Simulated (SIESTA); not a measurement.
Ag2O, 3 atoms in the cell. The typed cell holds 3 atoms: a = 3.215 Å, b = 3.215 Å, c = 4.989 Å, α = 90.00°, β = 90.00°, γ = 120.00°. The cell comes from a database or a generator and needn't be the stable form of this composition. The cell isn't the ideal one: atoms moved at random, drawn with an rms of 0.05 Å.

| Item | Value |
| --- | --- |
| Program | SIESTA 5.4.2 |
| Task | single point |
| Functional | PBE |
| Potentials or basis | PseudoDojo 0.4 standard (PBE files) |
| Basis | DZP (energy shift 0.002 Ry) |
| Grid cutoff | 800 Ry |
| Energy shift | 0.002 Ry |
| k mesh | 10 × 10 × 6 |
| Occupations | fermi-dirac, width 0.05 eV |
| Spin | no spin polarisation |

Potentials or basis: PseudoDojo 0.4 standard (PBE files), DZP (energy shift 0.002 Ry).

Launch:

```sh
$ siesta Ag2O.fdf > Ag2O.out 2>&1
```

Hardware: 1 thread of Arm Neoverse V1, on a shared host.

Q: Estimate the wall time of this run.

A: Run time: 61 s on 1 thread of Arm Neoverse V1, with other jobs on the host, peak memory 0.3 GiB. Counts: scf iterations 11, k points 338, bands 51.
